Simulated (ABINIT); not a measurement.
Te2Pd (Merenskyite) in ABINIT: the effect of functional

The system is Te2Pd (Merenskyite).

```xyz
3
Lattice="4.0365 0.0000 0.0000 -2.0183 3.4957 0.0000 0.0000 0.0000 5.1262" Properties=species:S:1:pos:R:3 pbc="T T T"
Te    2.0183    1.1652    3.8446
Te    0.0000    2.3305    1.2815
Pd    0.0000    0.0000    0.0000
```

Alike in all runs:

* Program: ABINIT 10.8.3 (patched build)
* Task: single point
* Potentials or basis: JTH PAW PBE v2.0
* Cutoff: 707 eV
* k mesh: 8 × 8 × 5
* Occupations: fermi-dirac, width 0.05 eV
* Spin: no spin polarisation

```csv
functional,pressure (GPa),largest force (eV/Å)
LDA,1.4,0.71
PBEsol,3.4,0.85
RPBE,9.7,1.16
BLYP,?,?
AM05,3.2,0.75
revPBE,9.2,1.13
PW91,7.8,1.10
WC,3.9,0.92
```

Question: What does the run with functional BLYP give?

Answer: Pressure 14.2 GPa; largest force 1.41 eV/Å.

Caveats: the PAW data sets were made with another functional, which shifts forces and pressure a little; the cell's inner coordinates are idealised or old, which leaves forces on the atoms.

Runs at the PBE level aren't shown here.

Time and hardware: 8 timed runs behind this (inputs of 3 atoms) took 94 s to 2 min of wall time each (median 1.7 min), on one thread of Intel Xeon 6975P-C (Granite Rapids). The hosts were shared, so the times are rough.
